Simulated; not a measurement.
## NiBi under changes of volume

One of the cells (19.252 Å³/atom); the others are scaled copies at fixed shape and fractional positions:

```
CELL_PARAMETERS angstrom
4.11794 0.00000 0.00000
-2.05897 3.56624 0.00000
0.00000 0.00000 5.24381
ATOMIC_POSITIONS crystal
Bi 0.66667 0.33333 0.75000
Bi 0.33333 0.66667 0.25000
Ni 0.00000 0.00000 0.00000
Ni 0.00000 0.00000 0.50000
```

The cell comes from a database or a generator and needn't be the stable form of this composition.

| Item | Value |
| --- | --- |
| Program | unnamed code |
| Functional | PBEsol |
| Potentials or basis | built-in PAW |
| Cutoff | 420 eV (not typed: the program's choice for these potentials) |
| k mesh | 8 × 8 × 5 |
| Occupations | fermi-dirac, width 0.05 eV |
| Spin | collinear spin, ferromagnetic start |
| Starting moments | [0.0, 0.0, 1.0, 1.0] μB |

```csv
volume (Å³/atom),energy over the lowest point (meV/atom),pressure (GPa)
18.097,10.56,4.8
18.482,2.32,2.2
18.867,0.00,-0.1
19.252,2.86,-2.1
19.637,10.22,-3.9
20.022,?,?
20.407,36.46,-6.9
```

Question: What does the run at 20.022 Å³/atom give?

Answer: Energy over the lowest point 21.56 meV/atom; pressure -5.5 GPa.

Worked out: A Birch-Murnaghan fit of order 3 (a polynomial in V^(-2/3)) to the other rows has its minimum at 18.84 Å³/atom with B0 = V·E''(V) = 106 GPa and B' = 5.4 at fixed shape and positions, which overstates the stiffness. It gives 21.60 meV/atom at 20.022 Å³/atom, against the run's 21.56, and -dE/dV = -5.5 GPa, against -5.5.

Energies are extrapolated to zero smearing.

Caveats: the PAW data sets come from PBE, with cores solved anew for the run's functional, which leaves a small shift of forces and pressure; the starting moments weren't kept.

Timing: 7 timed runs behind this (PBEsol single point; inputs of 4 atoms) took 8.2 to 13 s of wall time each (median 11 s), on one thread of Intel Xeon at 2.3 GHz. Launch command: `dft run input.yaml --threads 1 --pin off --max-ram 3584MiB --backend cpu --events-out ev --progress --plain --runs-dir out`. The hosts were shared, so the times are rough. The program was a development build.
